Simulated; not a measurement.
**LaB2C2 (P4_2/mmc): other levels of theory at one geometry**

The task here is to estimate one member of a computed series from the others.

Program: an electronic-structure code. Level of theory: DFT at several levels, plane waves, PAW. These are calculated values, not measurements.

1 further run of the same task is left out (it didn't finish).

### The structure to begin with

Symmetry: P4_2/mmc, No. 131, tetragonal system. Conventional cell: a = 3.832 Å, b = 3.832 Å, c = 8.003 Å, α = 90.00°, β = 90.00°, γ = 90.00°. La (site symmetry -4m2) is surrounded by 8 C at 2.86 Å and 8 B at 2.89 Å. B (site symmetry m2m) is surrounded by 2 C at 1.62 Å and 1 B at 1.67 Å. C (site symmetry m2m) has 1 C at 1.43 Å and 2 B at 1.62 Å as nearest neighbours.

As a file:

```cif
data_structure
_symmetry_space_group_name_H-M 'P4_2/mmc'
_symmetry_Int_Tables_number 131
_cell_length_a 3.8321
_cell_length_b 3.8321
_cell_length_c 8.0035
_cell_angle_alpha 90.000
_cell_angle_beta 90.000
_cell_angle_gamma 90.000
_cell_volume 117.53
loop_
_atom_site_label
_atom_site_type_symbol
_atom_site_symmetry_multiplicity
_atom_site_Wyckoff_symbol
_atom_site_fract_x
_atom_site_fract_y
_atom_site_fract_z
_atom_site_occupancy
La1 La 2 e 0.00000 0.00000 0.75000 1
B1 B 4 k 0.50000 0.21747 0.00000 1
C1 C 4 m 0.18595 0.50000 0.00000 1
```

An earlier run at PBE left this cell at 11.753 Å³/atom and 0.01 GPa (6×6×4 mesh), no gap.

Levels to run: PBE+SOC; r²SCAN; PBEsol; LDA. Hardware: 4 threads of Intel Xeon 6975P-C (Granite Rapids), shared host.

Set-up of the first run:

File input.yaml:

```yaml
crystal:
  lattice:
    - [3.8320801623, 0.0, 0.0]
    - [0.0, 3.8320801623, 0.0]
    - [0.0, 0.0, 8.0034707603]
  atoms:
    - { symbol: La, position: [0.0, 0.0, 0.75] }
    - { symbol: La, position: [0.0, 0.0, 0.25] }
    - { symbol: B, position: [0.5, 0.2174650595, 0.0] }
    - { symbol: B, position: [0.2174650595, 0.5, 0.5] }
    - { symbol: B, position: [0.5, 0.7825349405, 0.0] }
    - { symbol: B, position: [0.7825349405, 0.5, 0.5] }
    - { symbol: C, position: [0.1859527127, 0.5, 0.0] }
    - { symbol: C, position: [0.5, 0.8140472873, 0.5] }
    - { symbol: C, position: [0.8140472873, 0.5, 0.0] }
    - { symbol: C, position: [0.5, 0.1859527127, 0.5] }
basis:
  ecutwfc: 420
  ecutrho_ratio: 4
kpoints:
  mp_grid: { grid: [6, 6, 4] }
hamiltonian:
  xc: pbe
scf:
  occupations: { method: gaussian, width: 0.05 }
output:
  forces: true
  stress: true
  eigenvalues: true
  populations: true
  hubbard: { sites: [{ species: La, l: f }] }
  dos: { projected: true, de: 0.02 }
  write_density: true
  write_potential: true
  elf: true
  volumetric_format: npy
magnetization:
  noncollinear: true
  spin_orbit: true
```

Started as:

```bash
$ dft run input.yaml --threads 4 --pin off --max-ram 8192MiB --backend cpu --events-out ev --progress --plain --runs-dir out
```

Steps of the session up to this table: PBE+SOC; r²SCAN; PBEsol; LDA.

One of the session's tables, all rows but one given; the rest of the session is left out.

```
  level  pressure (GPa)
    PBE             0.0
    LDA               ?
 PBEsol            -3.8
PBE+SOC             0.0
 r²SCAN            -0.3
```

Estimate the missing values for LDA.

**Answer.** pressure (GPa): -7.4. In the column «pressure (GPa)» it is the lowest.

The pressure runs from -7.4 GPa (LDA) to 0.0 GPa (PBE); a negative pressure means that level wants a smaller cell, a positive one a larger cell. Total energies of different levels have different zeros and can't be compared.
